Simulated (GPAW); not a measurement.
## AlPt in GPAW: the effect of strain biaxial xy

AlPt:

```
CELL_PARAMETERS angstrom
2.96788 0.00000 0.00000
0.00000 2.96788 0.00000
0.00000 0.00000 3.09155
ATOMIC_POSITIONS crystal
Pt 0.50000 0.50000 0.50000
Al 0.00000 0.00000 0.00000
```

Measurements of this composition are mostly on another form, of space group No. 198.

Alike in all runs:

```yaml
Program: GPAW 26.7.0
Task: single point
Functional: PBEsol
Potentials_or_basis: PAW data sets generated in the run's folder for this functional
Cutoff: 600 eV
Basis: pw
k_mesh: 9 × 9 × 9
Occupations: fermi-dirac, width 0.05 eV
Spin: no spin polarisation
Maxiter: 150
```

```csv
strain biaxial xy,pressure (GPa)
-0.04,?
-0.02,2.6
-0.01,-1.5
0,-5.2
0.01,-8.5
0.02,-11.5
0.04,-16.6
```

**Question.** What does the run with strain biaxial xy -0.04 give?

**Answer.** Pressure 12.3 GPa.

Worked out: A parabola through the other rows of the pressure, of slope -487 GPa per unit of strain biaxial xy there, extrapolates to 11.6 GPa, against the run's 12.3.

Caveats: the density grid can change from cell to cell, which puts small steps into energies and stress.

Timing: 7 timed runs behind this (PBEsol single point; inputs of 2 atoms) took 15 to 27 s of wall time each (median 26 s), on one thread of Arm Neoverse V2. The hosts were shared with other jobs.
